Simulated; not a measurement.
ThSb:

```
Th Sb
1.0
     0.00000    3.15900    3.15900
     3.15900    0.00000    3.15900
     3.15900    3.15900    0.00000
Th Sb
1 1
Direct
  0.00000 0.00000 0.00000
  0.50000 0.50000 0.50000
```

| Property | Result |
| --- | --- |
| Program | unnamed code |
| Task | single point |
| Functional | PBE |
| Potentials or basis | built-in PAW |
| Cutoff | 420 eV (not typed: the program's choice for these potentials) |
| k mesh | 7 × 7 × 7 |
| Occupations | fermi-dirac, width 0.05 eV |
| Spin | no spin polarisation |

On this cell: pressure 2.1 GPa; largest force zero by symmetry; band gap on the k mesh none (metal or under the smearing width).

The same run follows on a disturbed copy (atoms moved at random, drawn with an rms of 0.05 Å):

```
CELL_PARAMETERS angstrom
0.00000 3.15900 3.15900
3.15900 0.00000 3.15900
3.15900 3.15900 0.00000
ATOMIC_POSITIONS crystal
Th 0.97890 0.00923 0.00103
Sb 0.50315 0.49643 0.51025
```

What changes?

The energy (extrapolated to zero smearing) moves by +24.5 meV/atom; pressure 2.4 GPa; largest force 0.872 eV/Å; band gap on the k mesh none (metal or under the smearing width).

Forces on the atoms (eV/Å):
```
Th  -0.085  0.824  0.272
Sb   0.085 -0.824 -0.272
```

Stress tensor (GPa, compression positive):
```
 2.03  0.04  0.01
 0.04  3.14 -0.13
 0.01 -0.13  2.14
```

Caveats: spin-orbit coupling is left out, which moves the levels of the heavy elements.

Of two timed runs behind this (PBE single point; inputs of 2 atoms), the shorter took 1.8 s of wall time and the longer 12 s, on 2 threads of Arm Neoverse V1. Launch command: `dft run input.yaml --threads 2 --pin off --max-ram 5120MiB --backend cpu --events-out ev --progress --plain --runs-dir out`. The hosts were shared with other jobs. The program was a development build.
